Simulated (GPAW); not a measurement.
The system is CaIn.

```
In Ca
1.0
     3.84337    0.00000    0.00000
     0.00000    3.84337    0.00000
     0.00000    0.00000    3.84337
In Ca
1 1
Direct
  0.50000 0.50000 0.50000
  0.00000 0.00000 0.00000
```

The cell comes from a database or a generator and needn't be the stable form of this composition.

```yaml
Program: GPAW 26.7.0
Task: single point
Functional: PBE
Potentials_or_basis: GPAW PAW data sets (gpaw-data 1.2.1)
Cutoff: 600 eV
Basis: pw
k_mesh: 7 × 7 × 7
Occupations: fermi-dirac, width 0.05 eV
Spin: no spin polarisation
```

On this cell: pressure 0.5 GPa; largest force zero by symmetry; band gap on the k mesh none (metal or under the smearing width).

The same run follows on a disturbed copy (atoms moved at random, drawn with an rms of 0.05 Å):

```
CELL_PARAMETERS angstrom
3.84337 0.00000 0.00000
0.00000 3.84337 0.00000
0.00000 0.00000 3.84337
ATOMIC_POSITIONS crystal
In 0.50641 0.50689 0.51313
Ca 0.00378 0.99838 0.99840
```

Problem. What changes?

Solution. The energy (extrapolated to zero smearing) moves by +2.9 meV/atom; pressure 0.5 GPa; largest force 0.176 eV/Å; band gap on the k mesh none (metal or under the smearing width).

Forces on the atoms (eV/Å):
```
In  -0.027 -0.087 -0.150
Ca   0.027  0.087  0.150
```

Of two timed runs behind this (PBE single point; inputs of 2 atoms), the shorter took 16 s of wall time and the longer 2 min, on one thread of Arm Neoverse V1. The hosts were shared with other jobs.
